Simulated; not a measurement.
Runs of the program on BP. It takes space group F-43m (No. 216, cubic). Conventional cell: a = 4.538 Å, b = 4.538 Å, c = 4.538 Å, α = 90.00°, β = 90.00°, γ = 90.00°. Around P (site symmetry -43m) lie 4 B at 1.97 Å. B (site symmetry -43m) is surrounded by 4 P at 1.97 Å.

```tsv
task	level	potentials or basis	spin	cell	k mesh	cutoff (eV)	smearing	atoms under strain	other keys	mesh quality	gap on the mesh (eV)	pressure (GPa)	moment (μB)
elastic constants	BLYP	built-in PAW	non-collinear, random start	as given	6 × 6 × 6	420	fixed	relaxed	-	not flagged	1.62	6.1	0.00
electron localisation function	r2SCAN0+D3(BJ)	NC with PseudoDojo standard (PBE files)	off	as given	6 × 6 × 6	1034	fixed	-	-	not flagged	2.76	(b)	-
relaxation of cell and atoms	BHLYP+D3(BJ)-ATM	built-in PAW earlier set	off	relaxed	5 × 5 × 5	710	methfessel-paxton 0.15 eV	-	-	coarse	4.54	0.0	-
projected density of states	r2SCAN50	SPMS NC	off	as given	5 × 5 × 5	789	fixed	-	-	coarse	4.14	(a)	-
atomic charges	revPBE+D3(BJ)-ATM	PseudoDojo standard (PBE files)	collinear, ferromagnetic start	as given	10 × 10 × 10	1034	methfessel-paxton 0.01 eV	-	-	not flagged	(c)	-6.9	0.00
single point	r2SCAN+rVV10	built-in PAW	off	as given	10 × 10 × 10	500	fermi-dirac 0.15 eV	-	scf.n_extra_bands = 4	not flagged	1.39	-0.8	-
electron localisation function	r2SCAN+D3(BJ)	built-in PAW earlier set	collinear, ferromagnetic start	atoms moved at random, drawn with an rms of 0.15 Å	8 × 8 × 8	710	gaussian 0.02 eV	-	-	not flagged	0.61	-0.6	0.00
atomic charges	PBEsol0	PseudoDojo standard (PBEsol files)	off	as given	5 × 5 × 5	400	cold 0.05 eV	-	hamiltonian.pseudopotentials = kind nc; basis.ecutwfc = 400 eV	coarse	(d)	-0.7	-
```

Question: Estimate the missing entries.

Answer: (a) -2.3; (b) -3.3; (c) 1.30; (d) 2.54.

Caveats: some runs use coarse meshes; the PAW data sets come from PBE, with cores solved anew for the run's functional, which leaves a small shift of forces and pressure (some runs); the potentials were made for another functional, which shifts forces and pressure (some runs); the starting moments weren't kept (some runs); the thresholds are loose for stress (some runs); odd divisions of the mesh miss points on the zone boundary, where band edges often lie, so the gap on the mesh can be too wide (some runs); the dispersion damping was fitted for another functional or another form of the correction (some runs); the cell is more than 3 GPa from zero pressure, which shifts response properties (some runs).

A k mesh can miss the band edges.

Runs at the PBE level aren't shown here.

Cost: 8 timed runs behind this (inputs of 2 atoms) needed 3.7 s to 2.5 min of wall time each (median 25 s), on one thread of Arm Neoverse V1. Among them: BLYP elastic-constant run, 42 s. Launch command: `dft run input.yaml --threads 1 --pin off --max-ram 2560MiB --backend cpu --events-out ev --progress --plain --runs-dir out`. The hosts were shared with other jobs. The program was a development build.
